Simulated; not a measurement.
Method: DFT PBE, scalar-relativistic, plane waves, PAW. All cells share a 420 eV cutoff and Γ-centred k meshes spaced at most about 0.3 Å⁻¹ (about 0.25 or finer for metals, 2π included). No spin polarisation.

Each guess is relaxed in cell and atoms at zero pressure, on a coarse mesh first where it starts far from rest and then on a converged one. The steps can't lower the symmetry of the start, but it can rise. Energies are static (0 K, no zero-point motion).

Two unrelaxed guesses for ZrSe₃:

A.

```
CELL_PARAMETERS angstrom
5.75092 0.00000 0.00000
-2.87546 4.98045 0.00000
0.00000 0.00000 4.38895
ATOMIC_POSITIONS crystal
Zr 0.66667 0.33333 0.25213
Se 0.54826 0.45174 0.93230
Se 0.54826 0.09652 0.93230
Se 0.90348 0.45174 0.93230
```

B.

```
CELL_PARAMETERS angstrom
6.08727 0.00000 0.00000
0.00000 2.92169 3.17191
0.00000 -2.92169 3.17191
ATOMIC_POSITIONS crystal
Zr 0.50000 0.19607 0.19607
Se 0.50000 0.68455 0.10455
Se 0.50000 0.10455 0.68455
Se 0.00000 0.92779 0.92779
```

Question: Do they relax into the same structure? If not, which is lower?

Answer: No. A ends lower, by 85 meV/atom. A: P3m1 at 31.4 Å³/atom → P-6m2 at 32.3 Å³/atom; B: Amm2 at 28.2 Å³/atom → Cmmm at 33.7 Å³/atom. Counting Se atoms around Zr (those within 1.25 times the shortest such distance or 1.15 times the sum of covalent radii), the end of A and the end of B both have Zr 6. End of A. Conventional cell: a = 6.359 Å, c = 3.694 Å. Around Zr lie 6 Se at 2.68 Å; Se is surrounded by 2 Zr at 2.68 Å and 2 Se at 3.00 Å. End of B. Conventional cell: a = 5.862 Å, b = 8.820 Å, c = 5.215 Å. Zr is surrounded by 6 Se at 2.61–2.65 Å; Se on a site of symmetry 2/m is surrounded by 2 Zr at 2.65 Å and 2 Se at 2.93 Å; Se on a site of symmetry mmm has 2 Zr at 2.61 Å.

Ends held by symmetry can be saddle points. Neither end is the lowest form computed: that has space group P2_1/m (No. 11), is reached from a cell as deposited in COD and lies 0.40 eV/atom below the better end. Some candidate types were left out of the draw beforehand, so a known form may be missing.
